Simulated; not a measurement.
## ZrSc: how the free axis answers a strain

ZrSc, P-6m2, a = 3.267 Å, c = 5.146 Å. The structure is a Materials Project entry; whether it is the stable form wasn't checked. The program: PBE, PAW, 420 eV, Γ-centred 15×15×8 mesh on 2 atoms, Gaussian smearing 0.10 eV; no spin polarisation. Series: uniaxial strain along a, with b, c and atoms relaxed; x is the strain in per cent. y is the change of c in per cent of 5.146 Å.

```
x (%) y (%)
 -3.0      ?
 -2.0   0.67
 -1.0   0.35
  0.0   0.00
  1.0  -0.25
  2.0  -0.53
  3.0  -0.79
```

Task: Fit y = c1 x + c2 x² to the other rows, say what c1 measures, and predict the missing y.

Result: Least squares on the rows shown. y = −0.3045 x + 0.01541 x². So −c1 = 0.304 is Poisson's ratio for this pair of axes. Along b the same runs (not shown) give -0.07: b grows with the strained axis. With a term in x³ added, the coefficient of x becomes -0.2901, 5 % less, which shows how far this figure hangs on the form. At x = -3.0 the fit asked for gives 1.05 %. The run gave 1.03 %, so the fit is 0.02 % too high, within the rms miss on the fitted rows (0.02 %).

Wall time of the runs with 2 atoms in the input, where recorded: PBE single point, 9.7 s; PBE cell relaxation (6 runs), 48 to 86 s each. They ran on one thread (processor not recorded). This isn't a like-for-like benchmark. The program was a development build.
